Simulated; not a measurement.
**Charge transition levels of the Bi on the Ga site in GaN, term by term**

These are results of DFT PBE, scalar-relativistic, plane waves, PAW, not measurements. Run with 420 eV cutoff, 2×2×2 k-mesh, shifted by half a step, Gaussian smearing of 0.01 eV, collinear spin in charge +1 alone.

Host crystal, relaxed:

```
CELL_PARAMETERS angstrom
0.00000 2.27424 2.27424
2.27424 0.00000 2.27424
2.27424 2.27424 0.00000
ATOMIC_POSITIONS crystal
Ga 0.00000 0.00000 0.00000
N 0.75000 0.75000 0.75000
```

The Bi on the Ga site was set at (0.000, 0.000, 0.000) of the host cell, in a supercell of 32 sites (376 Å³), relaxed at fixed cell in each charge q, from a start with the atoms near it displaced at random. The host's Kohn–Sham gap is 1.54 eV and its static dielectric constant 11.0 (mean). For each charge: the supercell's free energy over the neutral one with q electrons exchanged at the valence band top, F(q) − F(0) + qE_v; the image-charge term; and the term that aligns the potential far from the defect with the host's.

Spin-orbit coupling is left out, which matters for the bands and energies of heavy elements.

```tsv
q	F(q) − F(0) + qE_v (eV)	image charge (eV)	alignment (eV)
+2	-4.077	1.047	1.391
+1	-2.156	0.262	0.696
0	0.000	0.000	0.000
```

Add the terms and find the levels between neighbouring charges, ε(q/q′) = [A(q′) − A(q)]/(q − q′), with and without the two corrections.

A(q): -1.638 eV for +2, -1.197 eV for +1, 0.000 eV for 0.
| level | corrected (eV over E_v) | uncorrected (eV) |
| --- | --- | --- |
| (+2/+1) | 0.44 | 1.92 |
| (+1/0) | 1.20 | 2.16 |

As a check, a point charge in a simple cubic cell of this volume has q²αe²/(2εL) = 0.257 q² eV (e² = 14.40 eV Å, α = 2.837, L = 7.22 Å); the shape of the real cell can change it somewhat. The term grows as q², so it pushes donor levels down and acceptor levels up. The program doubts the alignment for q = +2, +1, so levels beside it are uncertain by about that term.

Which of these charges is lowest with the Fermi level at the valence band top, at mid-gap and at the conduction band bottom?

The line A(q) + qE_F that lies lowest gives the charge: +2 at E_F = 0.00 eV, +1 at E_F = 0.77 eV, 0 at E_F = 1.54 eV. Without the alignment that the program doubts, the level (+1/0) would lie at 1.89 eV, outside the gap, so these runs don't decide whether the defect changes charge there. Charges beyond those computed could lie lower near the band edges.

The neutral defect forms at 4.71 eV with atoms taken from and returned to the elements. What are the formation energies at those three Fermi levels, and what share of sites would hold the defect at 1200 K with E_F at mid-gap, if the host still stood at that temperature?

E_f = E_f(0) + A(q) + qE_F = 3.07, 4.29, 4.71 eV. In the dilute limit the share is exp(−E_f/k_BT) = exp(−4.286/0.1034) = 1.0×10⁻¹⁸, leaving out degeneracy and vibrational entropy. Both elements stand at their elemental potentials, a limit that the host or competing compounds often put out of reach. The small cell and the narrow Kohn–Sham gap leave errors of tenths of an eV or more, which change the share by orders of magnitude.

This zinc-blende form isn't the usual stable structure of the compound.

Time and hardware: 7 of the runs behind this (inputs of 2 to 32 atoms) took 4 s to 2.3 min of wall time each (median 28 s), on 1 to 4 threads of Arm Neoverse V2 (where recorded). For example: PBE single point, 6 s on 4 threads; PBE relaxation (3 runs), 56 s to 2.3 min each on 4 threads. Launch command of the longest: `dft run input.yaml --threads 4 --pin off --max-ram 10240MiB --backend cpu --events-out ev --progress --plain --runs-dir out`. Each time covers all that its run computed. Some machines were shared with other jobs. The program was a development build.
